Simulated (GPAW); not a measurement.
# AlCu (Pm-3m) in GPAW: further runs, part 2 of 2

GPAW 26.7.0. Earlier steps stand in the parts before.

## 5. Relaxation of cell and atoms, PBEsol, target pressure 10 GPa, at which the enthalpy is minimised

Contents of run.py:

```python
from ase import Atoms
from ase.filters import FrechetCellFilter
from ase.io import write
from ase.optimize import BFGS
from ase.units import GPa
from gpaw import GPAW, PW, setup_paths

setup_paths.insert(0, '.')

atoms = Atoms(['Cu', 'Al'],
              cell=[[2.997509, 0.0, 0.0],
                    [0.0, 2.997509, 0.0],
                    [0.0, 0.0, 2.997509]],
              scaled_positions=[[0.5, 0.5, 0.5],
                                [0.0, 0.0, 0.0]],
              pbc=True)

calc = GPAW(mode=PW(600),
            xc='PBEsol',
            kpts={'size': (9, 9, 9), 'gamma': True},
            occupations={'name': 'fermi-dirac', 'width': 0.05},
            nbands=17,
            convergence={'density': 1e-05, 'forces': 0.0001},
            maxiter=150,
            txt='gpaw.txt')
atoms.calc = calc
opt = BFGS(FrechetCellFilter(atoms, scalar_pressure=10 * GPa), trajectory='relax.traj', logfile='-')
done = opt.run(fmax=0.02, steps=60)
calc.write('gs.gpw')
write('result.traj', atoms)
print('Converged:', done)
print('Cell:', atoms.cell.cellpar().round(4))
print('Volume:', round(atoms.get_volume(), 4))
print(atoms.get_scaled_positions().round(5))
```

Potentials or basis: PAW data sets generated in the run's folder for this functional, pw.

Command:

```bash
$ gpaw-setup -f PBEsol Al Cu
$ OMP_NUM_THREADS=1 python run.py
```

gpaw.txt:

```text
__  _  _
 | _ |_)|_||  |
 |__||  | ||/\| - 26.7.0

Input parameters:
  mode=PW(ecut=600.0),
  convergence={'density': 1e-05, 'forces': 0.0001},
  kpts=MonkhorstPack(size=(9, 9, 9), gamma=True),
  maxiter=150,
  nbands=17,
  occupations=Occupations(name='fermi-dirac', width=0.05),
  xc=XC(name='PBEsol')

Diagonalizing LCAO Hamiltonian
Converting LCAO to pw mode
   .------.
  /|      |
 * |      |
 | | Cu   |
 | .------.
 |/      /
 Al-----*

Atoms  # Å, Bohr magnetons
|   | symbol |        x |        y |        z |    initial magnetic moments |
|---|--------|----------|----------|----------|-----------------------------|
| 0 |     Cu | 1.498754 | 1.498754 | 1.498754 | ( 0.0000,  0.0000,  0.0000) |
| 1 |     Al | 0.000000 | 0.000000 | 0.000000 | ( 0.0000,  0.0000,  0.0000) |

Unit cell  # Å
| periodic |        x |        y |        z |  lengths |    angles |
|----------|----------|----------|----------|----------|-----------|
|      yes | 2.997509 | 0.000000 | 0.000000 | 2.997509 | 90.000000 |
|      yes | 0.000000 | 2.997509 | 0.000000 | 2.997509 | 90.000000 |
|      yes | 0.000000 | 0.000000 | 2.997509 | 2.997509 | 90.000000 |
[... 244 lines left out ...]
Stress tensor  # eV/Ang^3
|        x |        y |        z |
|----------|----------|----------|
| 0.023916 | 0.000000 | 0.000000 |
| 0.000000 | 0.023916 | 0.000000 |
| 0.000000 | 0.000000 | 0.023916 |

Forces  # eV/Ang
|        x |       y |       z |
|----------|---------|---------|
| -0.00000 | 0.00000 | 0.00000 |  # Cu   0
| -0.00000 | 0.00000 | 0.00000 |  # Al   1

Interpolating wave functions to new cell
   .------.
  /|      |
 * |      |
 | |  Cu  |
 | .------.
 |/      /
 Al-----*

Atoms  # Å, Bohr magnetons
|   | symbol |         x |        y |        z |    initial magnetic moments |
|---|--------|-----------|----------|----------|-----------------------------|
| 0 |     Cu |  1.486360 | 1.486360 | 1.486360 | ( 0.0000,  0.0000,  0.0000) |
| 1 |     Al | -0.000000 | 0.000000 | 0.000000 | ( 0.0000,  0.0000,  0.0000) |

Unit cell  # Å
| periodic |        x |        y |        z |  lengths |    angles |
|----------|----------|----------|----------|----------|-----------|
|      yes | 2.972721 | 0.000000 | 0.000000 | 2.972721 | 90.000000 |
|      yes | 0.000000 | 2.972721 | 0.000000 | 2.972721 | 90.000000 |
[... 213 lines left out ...]
  Spinorbit:         0.000000
  ----------------------------
  Free energy:      -8.617019
  Extrapolated:     -8.613381
[... 34 lines left out ...]
Forces  # eV/Ang
|        x |        y |        z |
|----------|----------|----------|
| -0.00000 | -0.00000 | -0.00000 |  # Cu   0
| -0.00000 | -0.00000 | -0.00000 |  # Al   1

Interpolating wave functions to new cell

           Cu

       Al

Atoms  # Å, Bohr magnetons
|   | symbol |         x |        y |         z |    initial magnetic moments |
|---|--------|-----------|----------|-----------|-----------------------------|
| 0 |     Cu |  1.443962 | 1.443962 |  1.443962 | ( 0.0000,  0.0000,  0.0000) |
| 1 |     Al | -0.000000 | 0.000000 | -0.000000 | ( 0.0000,  0.0000,  0.0000) |

Unit cell  # Å
| periodic |        x |        y |        z |  lengths |    angles |
|----------|----------|----------|----------|----------|-----------|
|      yes | 2.887924 | 0.000000 | 0.000000 | 2.887924 | 90.000000 |
|      yes | 0.000000 | 2.887924 | 0.000000 | 2.887924 | 90.000000 |
|      yes | 0.000000 | 0.000000 | 2.887924 | 2.887924 | 90.000000 |
[... 240 lines left out ...]
No gap
No difference between direct/indirect transitions

Stress tensor  # eV/Ang^3
|         x |         y |         z |
|-----------|-----------|-----------|
| -0.074131 | -0.000000 |  0.000000 |
| -0.000000 | -0.074131 |  0.000000 |
|  0.000000 |  0.000000 | -0.074131 |

Forces  # eV/Ang
|        x |        y |        z |
|----------|----------|----------|
|  0.00000 |  0.00000 |  0.00000 |  # Cu   0
| -0.00000 | -0.00000 | -0.00000 |  # Al   1

Interpolating wave functions to new cell

           Cu

       Al

Atoms  # Å, Bohr magnetons
|   | symbol |         x |        y |         z |    initial magnetic moments |
|---|--------|-----------|----------|-----------|-----------------------------|
| 0 |     Cu |  1.449618 | 1.449618 |  1.449618 | ( 0.0000,  0.0000,  0.0000) |
| 1 |     Al | -0.000000 | 0.000000 | -0.000000 | ( 0.0000,  0.0000,  0.0000) |

Unit cell  # Å
| periodic |        x |        y |         z |  lengths |    angles |
|----------|----------|----------|-----------|----------|-----------|
|      yes | 2.899237 | 0.000000 |  0.000000 | 2.899237 | 90.000000 |
|      yes | 0.000000 | 2.899237 | -0.000000 | 2.899237 | 90.000000 |
|      yes | 0.000000 | 0.000000 |  2.899237 | 2.899237 | 90.000000 |

Number of symmetries: 48
Symmetry operations  # r_c * U_cc + t_c -> r_c
|    | kind |            matrix            |
|----|------|------------------------------|
|  0 |  E   |  1, 0, 0,  0, 1, 0,  0, 0, 1 |
|  1 |  σ   |  1, 0, 0,  0, 1, 0,  0, 0,-1 |
|  2 |  σ   |  1, 0, 0,  0, 0, 1,  0, 1, 0 |
|  3 |  C4  |  1, 0, 0,  0, 0, 1,  0,-1, 0 |
|  4 |  C4  |  1, 0, 0,  0, 0,-1,  0, 1, 0 |
|  5 |  σ   |  1, 0, 0,  0, 0,-1,  0,-1, 0 |
|  6 |  σ   |  1, 0, 0,  0,-1, 0,  0, 0, 1 |
|  7 |  C2  |  1, 0, 0,  0,-1, 0,  0, 0,-1 |
|  8 |  σ   |  0, 1, 0,  1, 0, 0,  0, 0, 1 |
[... 224 lines left out ...]
No gap
No difference between direct/indirect transitions

Stress tensor  # eV/Ang^3
|         x |         y |         z |
|-----------|-----------|-----------|
| -0.061293 |  0.000000 |  0.000000 |
|  0.000000 | -0.061293 |  0.000000 |
|  0.000000 |  0.000000 | -0.061293 |

Forces  # eV/Ang
|        x |        y |        z |
|----------|----------|----------|
| -0.00000 | -0.00000 | -0.00000 |  # Cu   0
| -0.00000 | -0.00000 | -0.00000 |  # Al   1

# Writing to gs.gpw (mode='')
```

stdout:

```text
Step          Energy          fmax
BFGS:    0       -6.926220        1.162565
BFGS:    1       -6.977366        0.903353
BFGS:    2       -7.045460        0.141098
BFGS:    3       -7.047144        0.013672
Converged: True
Cell: [ 2.8992  2.8992  2.8992 90.     90.     90.    ]
Volume: 24.3698
[[0.5 0.5 0.5]
 [0.  0.  0. ]]
```

What came out:

| Item | Value |
| --- | --- |
| Free energy | -8.5682 eV |
| Relaxed volume | 12.18 Å³/atom |
| Relaxed cell | a = 2.899 Å, b = 2.899 Å, c = 2.899 Å, α = 90.00°, β = 90.00°, γ = 90.00° |
| Space group after relaxing (to 0.05 Å) | Pm-3m (No. 221) |
| Energy change on relaxing (the enthalpy is what falls) | +19.2 meV/atom |
| Ionic steps | 4 |
| Pressure after relaxing | 9.8 GPa |
| Band gap on the k mesh | none (metal or under the smearing width) |

The path:
| step | energy change (eV) | largest force (eV/Å) | pressure (GPa) | volume (Å³) |
| --- | --- | --- | --- | --- |
| 1 | 0.0000 | 0.0000 | -3.83 | 26.93 |
| 2 | -0.0099 | 0.0000 | -1.02 | 26.27 |
| 3 | 0.0577 | 0.0000 | 11.88 | 24.09 |
| 4 | 0.0384 | 0.0000 | 9.82 | 24.37 |

Final structure:
```xyz
2
Lattice="2.8992 0.0000 0.0000 0.0000 2.8992 0.0000 0.0000 0.0000 2.8992" Properties=species:S:1:pos:R:3 pbc="T T T"
Cu    1.4496    1.4496    1.4496
Al    0.0000    0.0000    0.0000
```

Levels at points of the mesh, in eV from the Fermi level:
```
           k point  band 4  band 5  band 6  band 7  band 8  band 9  band 10  band 11
(0.00, 0.00, 0.00)   -4.18   -4.18   -4.18    4.16    4.16    4.16     6.54     6.54
```

Caveat: with these Cu and Au data sets, volumes or pressures lay over 1.5 % or 2 GPa off other programs in two to four cells of ten; the real-space grid changes only in steps as the cell moves.

## 6. The runs side by side

```tsv
cell	target pressure	gap on the mesh (eV)	pressure (GPa)
relaxed	-	none	0.2
relaxed to 2 GPa	2 GPa	none	2.0
relaxed to 5 GPa	5 GPa	none	4.9
relaxed to 10 GPa	10 GPa	none	9.8
```

Alike in all rows: task relaxation of cell and atoms; level PBEsol; potentials or basis PAW data sets generated in the run's folder for this functional, pw; no spin polarisation; k mesh 9 × 9 × 9; cutoff (eV) 600; smearing fermi-dirac 0.05 eV.

Caveats: with these Cu and Au data sets, volumes or pressures lay over 1.5 % or 2 GPa off other programs in two to four cells of ten; the real-space grid changes only in steps as the cell moves.

Absolute energies hang on the potentials; compare differences alone.
